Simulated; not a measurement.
# FeSi2 (P4/mmm): a single-point run

Wanted: a converged single-point run for FeSi2 (P4/mmm), and a check of what comes out. The structure is shown as the input types it.

Program: an electronic-structure code. Level of theory: DFT PBE, scalar-relativistic, plane waves, PAW. These are calculated values, not measurements.

1 further run of the same task is left out (it didn't finish). Runs told in other sessions of the task aren't counted.

## 1. Starting point

The structure is tetragonal, space group P4/mmm (No. 123). Conventional cell: a = 1.430 Å, b = 1.430 Å, c = 2.720 Å, α = 90.00°, β = 90.00°, γ = 90.00°. Fe (site symmetry 4/mmm) has 8 Si at 1.25 Å and 4 Fe at 1.43 Å in its first shell of neighbours. Around Si (site symmetry 4mm) lie 1 Si at 1.24 Å and 4 Fe at 1.25 Å.

Structure file:

```cif
data_structure
_symmetry_space_group_name_H-M 'P4/mmm'
_symmetry_Int_Tables_number 123
_cell_length_a 1.4304
_cell_length_b 1.4304
_cell_length_c 2.7197
_cell_angle_alpha 90.000
_cell_angle_beta 90.000
_cell_angle_gamma 90.000
_cell_volume 5.56
loop_
_atom_site_label
_atom_site_type_symbol
_atom_site_symmetry_multiplicity
_atom_site_Wyckoff_symbol
_atom_site_fract_x
_atom_site_fract_y
_atom_site_fract_z
_atom_site_occupancy
Fe1 Fe 1 a 0.00000 0.00000 0.00000 1
Si1 Si 2 h 0.50000 0.50000 0.27230 1
```

## 2. The calculation

The input, input.yaml:

```yaml
crystal:
  lattice:
    - [1.43041982, 0.0, 0.0]
    - [0.0, 1.43041982, 0.0]
    - [0.0, 0.0, 2.71971745]
  atoms:
    - { symbol: Fe, position: [0.0, 0.0, 0.0], spin: 2.5 }
    - { symbol: Si, position: [0.5, 0.5, 0.2722963831] }
    - { symbol: Si, position: [0.5, 0.5, 0.7277036169] }
basis:
  ecutwfc: 420
  ecutrho_ratio: 4
kpoints:
  mp_grid: { grid: [12, 12, 8] }
hamiltonian:
  xc: pbe
scf:
  occupations: { method: gaussian, width: 0.05 }
  max_iter: 80
output:
  forces: true
  stress: true
magnetization:
  spin_polarized: true
```

The run is started by

```sh
$ dft run input.yaml --threads 4 --pin off --max-ram 7168MiB --backend cpu --events-out ev --progress --plain --runs-dir out
```

Q: Will this input give a usable result? If not, why, and what should change?

The run converged and reported no error, with warnings (seeded moment not kept). It gives a pressure of 11826 GPa and a largest force of 91.6 eV/Å, which is large; a structure far from rest gives such values too, whatever the setting.

The structure is shrunk by the factor 0.529 between bohr and ångström. The shortest distance in the input is 1.24 Å, between atoms 2 (Si) and 3 (Si).

Remedy: give the lengths in the unit that the input reads.

Of two timed runs behind this (inputs of 3 atoms), the shorter took 3 s of wall time and the longer 17 s, on 4 threads of Arm Neoverse V1. The hosts were shared, and the program was a development build.
